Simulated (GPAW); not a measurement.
Crystal: Mn3Si.

```xyz
4
Lattice="0.0000 2.8610 2.8610 2.8610 0.0000 2.8610 2.8610 2.8610 0.0000" Properties=species:S:1:pos:R:3 pbc="T T T"
Mn    4.2915    4.2915    4.2915
Mn    1.4305    1.4305    1.4305
Mn    2.8610    2.8610    2.8610
Si    0.0000    0.0000    0.0000
```

* Program: GPAW 26.7.0
* Task: relaxation of cell and atoms
* Functional: PBEsol
* Potentials or basis: PAW data sets generated in the run's folder for this functional
* Cutoff: 600 eV
* Basis: pw
* k mesh: 6 × 6 × 6
* Occupations: fermi-dirac, width 0.05 eV
* Spin: collinear spin, ferromagnetic start
* Starting moments: [4.0, 4.0, 4.0, 0.0] μB

At the start: pressure -14.5 GPa; volume 11.71 Å³/atom.

Question: How do energy, volume and symmetry change on relaxing?

Answer: Over 4 steps the energy falls by 39.9 meV/atom and the volume is 10.88 Å³/atom (-7.1 %); space group Fm-3m (No. 225, to 0.05 Å); moment 1.07 μB per cell.

The path:
| step | energy change (eV) | largest force (eV/Å) | pressure (GPa) | volume (Å³) |
| --- | --- | --- | --- | --- |
| 1 | 0.0000 | 0.0000 | -14.48 | 46.84 |
| 2 | -0.0442 | 0.0000 | -12.58 | 46.31 |
| 3 | -0.1583 | 0.0000 | 1.45 | 43.22 |
| 4 | -0.1598 | 0.0000 | -0.14 | 43.51 |

Final structure:
```
CELL_PARAMETERS angstrom
0.00000 2.79170 2.79170
2.79170 0.00000 2.79170
2.79170 2.79170 0.00000
ATOMIC_POSITIONS crystal
Mn 0.75000 0.75000 0.75000
Mn 0.25000 0.25000 0.25000
Mn 0.50000 0.50000 0.50000
Si 0.00000 0.00000 0.00000
```

Caveat: each step starts from the last one's moments, so a moment once lost doesn't come back; the real-space grid changes only in steps as the cell moves.

The PBEsol cell relaxation behind this (4 atoms in its input) took 6.2 min on one thread of Intel Xeon 6975P-C (Granite Rapids). The host was shared with other jobs, which can slow a run.
